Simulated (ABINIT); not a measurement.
The system is AlPt.

```xyz
2
Lattice="3.0915 0.0000 0.0000 0.0000 3.0915 0.0000 0.0000 0.0000 3.0915" Properties=species:S:1:pos:R:3 pbc="T T T"
Pt    1.5458    1.5458    1.5458
Al    0.0000    0.0000    0.0000
```

Measurements of this composition are mostly on another form, of space group No. 198.

Base run:

| Item | Value |
| --- | --- |
| Program | ABINIT 10.8.3 (patched build) |
| Functional | RPBE |
| Potentials or basis | JTH PAW PBE v2.0 |
| Cutoff | 517 eV |
| k mesh | 9 × 9 × 9 |
| Occupations | fermi-dirac, width 0.05 eV |
| Spin | no spin polarisation |

Its results: band gap on the k mesh none (metal or under the smearing width); pressure 2.2 GPa.

Task: The run is repeated on the same cell with these changes: functional from RPBE to SCAN. What comes out?

Result: Band gap on the k mesh none (metal or under the smearing width); pressure -9.8 GPa.

Caveats: the PAW data sets were made with another functional, which shifts forces and pressure a little.

Wall-clock times with 2 atoms in the input: RPBE single point, 10 s; SCAN single point, 25 s. They ran on one thread of Intel Xeon 6975P-C (Granite Rapids). Launch command: `abinit run.abi > log 2>&1`. The times give a sense of scale, and aren't a controlled comparison. The hosts were shared, so the times are rough.
